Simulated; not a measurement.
Runs of the program on NiSe (Sederholmite). The structure is hexagonal, space group P6_3/mmc (No. 194). Conventional cell: a = 3.661 Å, b = 3.661 Å, c = 5.356 Å, α = 90.00°, β = 90.00°, γ = 120.00°. Se (site symmetry -6m2) has 6 Ni at 2.50 Å as nearest neighbours. Ni (site symmetry -3m) has 6 Se at 2.50 Å and 2 Ni at 2.68 Å as nearest neighbours.

```tsv
task	level	potentials or basis	U	cell	k mesh	cutoff (eV)	points for each segment of the path	hubbard projectors	double counting	gap on the mesh (eV)	pressure (GPa)	moment (μB)	relaxed volume (Å³/atom)
band structure	RPBE	built-in PAW	-	as given	8 × 8 × 5	420	14	-	-	none	3.1	0.00	-
relaxation of cell and atoms	PBE+D3(BJ)	built-in PAW	-	relaxed	8 × 8 × 5	420	-	-	-	-	0.0	0.00	14.98
relaxation of cell and atoms	BLYP+D3(BJ)	built-in PAW	-	relaxed	8 × 8 × 5	420	-	-	-	none	0.0	0.00	(b)
single point	PBE	built-in PAW	-	as given	6 × 6 × 4	420	-	-	-	none	-0.2	0.00	-
relaxation of cell and atoms	PBEsol+D3(BJ)	built-in PAW	-	relaxed	8 × 8 × 5	420	-	-	-	-	0.0	0.00	14.31
band structure	PBEsol	built-in PAW	-	as given	8 × 8 × 5	420	14	-	-	none	-6.3	0.00	-
phonons	LDA	built-in PAW	-	as given	7 × 7 × 4	420	-	-	-	none	-	0.00	-
density of states	r2SCAN	built-in PAW	-	as given	8 × 8 × 5	500	-	-	-	(a)	(c)	0.00	-
single point	PBE	built-in PAW	-	as given	8 × 8 × 5	350	-	-	-	none	-0.1	0.00	-
phonons	PBE	built-in PAW	-	as given	7 × 7 × 4	420	-	-	-	none	-	0.00	-
band structure	LDA+U	built-in PAW	Ni d U = 5.3 eV	as given	8 × 8 × 5	420	14	ortho-atomic (the default)	fll (the default)	none	-2.9	0.00	-
```

Alike in all rows: spin collinear, ferromagnetic start; smearing fermi-dirac 0.05 eV.

Problem. Fill in the values left out.

Solution. (a) 0.09; (b) 15.36; (c) 3.7.

Caveats: the starting moments weren't kept (some runs); the PAW data sets come from PBE, with cores solved anew for the run's functional, which leaves a small shift of forces and pressure (some runs); the plane-wave basis is chosen anew once the cell has moved, so the energies of steps on either side of that aren't comparable (some runs); the magnetic or orbital state may not be the lowest (some runs); pairwise dispersion overbinds metals, which lowers pressure and volume (some runs); odd divisions of the mesh miss points on the zone boundary, where band edges often lie, so the gap on the mesh can be too wide (some runs); the cutoff lies under the one recommended for these potentials (some runs).

A k mesh can miss the band edges, and the runs leave out spin-orbit coupling on Se.

A gap of «none» marks a metal or a gap under the smearing width.

Run times: 11 timed runs behind this took 4.7 s to 2.7 min of wall time each (median 25 s), on 2 threads of Arm Neoverse V1 or Arm Neoverse V2. For example: PBE single point (2 runs, 4 atoms), 4.7 to 6.2 s each; PBEsol band structure (4 atoms), 16 s; PBEsol+D3(BJ) cell relaxation (4 atoms), 24 s; PBE+D3(BJ) cell relaxation (4 atoms), 29 s; PBE phonon run, 83 s; LDA+U band structure (4 atoms), 2.7 min. Launch command: `dft run input.yaml --threads 2 --pin off --max-ram 5120MiB --backend cpu --events-out ev --progress --plain --runs-dir out`. The times give a sense of scale, and aren't a controlled comparison. The hosts were shared with other jobs. The program was a development build.
